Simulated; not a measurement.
A 10-atom cell of Al₂O₃ (Pnnm) from a materials database: a single-point calculation (PBE0). Cell and atoms come from a relaxation with r2SCAN.

```yaml
crystal:
  lattice:
    - [4.6274584758, 0.0, 0.0]
    - [0.0, 9.6088475858, 0.0]
    - [0.0, 0.0, 2.9956036854]
  atoms:
    - { symbol: Al, position: [0.4147990343, 0.3308084455, 0.5] }
    - { symbol: Al, position: [0.5852009657, 0.6691915545, 0.5] }
    - { symbol: Al, position: [-0.0852009657, 0.1691915545, 0.0] }
    - { symbol: Al, position: [1.0852009657, 0.8308084455, 0.0] }
    - { symbol: O, position: [0.732423969, 0.2225433119, 0.5] }
    - { symbol: O, position: [0.0, 0.0, 0.0] }
    - { symbol: O, position: [0.767576031, 0.7225433119, 0.0] }
    - { symbol: O, position: [0.232423969, 0.2774566881, 0.0] }
    - { symbol: O, position: [0.267576031, 0.7774566881, 0.5] }
    - { symbol: O, position: [0.5, 0.5, 0.5] }
kpoints:
  mp_grid: { grid: [4, 2, 6] }
  band_path:
    path:
      - [0.0, 0.0, 0.0]
      - [0.5, 0.0, 0.0]
      - [0.5, 0.5, 0.0]
      - [0.0, 0.5, 0.0]
      - [0.0, 0.0, 0.5]
      - [0.5, 0.0, 0.5]
      - [0.5, 0.5, 0.5]
      - [0.0, 0.5, 0.5]
    npoints: 1
hamiltonian:
  xc: pbe0
scf:
  occupations: { method: fixed }
  n_extra_bands: 6
output:
  forces: true
  stress: true
  eigenvalues: true
```

In the abridged output below, numbers in square brackets stand for lines, or ends of lines, that were taken out.
```
scf.n_extra_bands = 6 over 24 filled bands (N_el = 48.0): the run solves 30 bands
Functional definition: PBE0
Crystal: 10 atoms, lattice volume = 133.198 Å³
Basis set: ecut = 420 eV, 2589 PW (Γ)
Symmetry: 8 space group operations
Space group: Pnnm (ITA 58)
k-points: 24 of 48
[warm-up without exact exchange]
SCF 1 stopped early in 2 iterations: F = -5568.772784 eV  dr2 = 5.63e-4
[exact exchange on]
SCF 2 stopped early in 6 iterations: F = -5571.139277 eV  dr2 = 3.56e-6
hybrid outer 1: dexx = +2.295e-2 eV, tail = 3.11e-5 eV
SCF 3 converged in 7 iterations: F = -5571.139456 eV  dr2 = 7.78e-9
hybrid outer 2: dexx = +4.301e-7 eV, tail = 2.32e-8 eV, Δε = 2.41e-3 eV, ΔF = 2.14e-3 eV/Å
NSCF: frozen V_eff on 8 k-points
Free energy (F): -5571.139456 eV
[1]
--- Forces (eV/Å), atoms counted from 1 ---
[2]
--- Stress (GPa, compression-positive) ---
        0.093962       0.000000       0.000000
        0.000000      -0.606402       0.000000
        0.000000       0.000000       0.057868
  P = ⅓ Tr σ = -0.1515 GPa (-1.515 kbar)
--- Band table (eV; the first three rows and the last of 24) ---
[3]
```

The rows of the band table are 0: (0, 0, 0) = Γ, 1: (0, 0, 1/6), 2: (0, 0, 1/3), 23: (-1/2, -1/2, -1/2) = R.

Q: What stood in the gaps? They hold the Fermi energy and the band table, the forces.

A:
```
[1]
Fermi energy:    1.627391 eV
[2]
  atom   1  Al      0.01558      0.07830      0.00000
  atom   2  Al    -0.01558    -0.07830      0.00000
  atom   3  Al      0.01558    -0.07830      0.00000
  atom   4  Al    -0.01558      0.07830      0.00000
  atom   5  O       0.01999      0.00854      0.00000
  atom   6  O       0.00000      0.00000      0.00000
  atom   7  O     -0.01999      0.00854      0.00000
  atom   8  O       0.01999    -0.00854      0.00000
  atom   9  O     -0.01999    -0.00854      0.00000
  atom  10  O       0.00000      0.00000      0.00000
[3]
  k-point 0: bands = […, -0.4988, -0.2308, 0.2470, 1.0386, 1.5648, 1.6274, 7.5945, 9.4736, 10.5056, 10.6443, …]
  k-point 1: bands = […, -0.5990, -0.3317, 0.3822, 0.9682, 1.0337, 1.1286, 8.5588, 10.1493, 10.7818, 11.5591, …]
  k-point 2: bands = […, -0.8159, -0.6995, 0.1807, 0.3360, 0.6504, 0.9768, 10.4831, 10.9270, 11.2464, 11.9148, …]
  k-point 23: bands = […, -0.6319, -0.6319, -0.0751, -0.0751, 0.7585, 0.7585, 11.3746, 11.3746, 12.5233, 12.5233, …]
```
Only the leading digits can be foreseen; the rest is this run's record.

PBE0 gives a direct gap of 5.97 eV at Γ. The mean pressure at these positions is -0.2 GPa, compression counted positive. (The program warns that its thresholds are loose for a hybrid's stress.) The largest force is 0.08 eV/Å.

Run as `dft run input.yaml --threads 4 --pin off --max-ram 6451MiB --backend cpu --events-out ev --progress --plain --runs-dir out`. Wall time 74 s on 4 threads of Arm Neoverse V2, with other jobs on the host, load about 0.7 per core; peak host memory 2.5 GiB.

Spin-unpolarised throughout; all numbers are computed.

The meshes of the hybrids are coarse, so their gaps aren't converged to the digits shown.
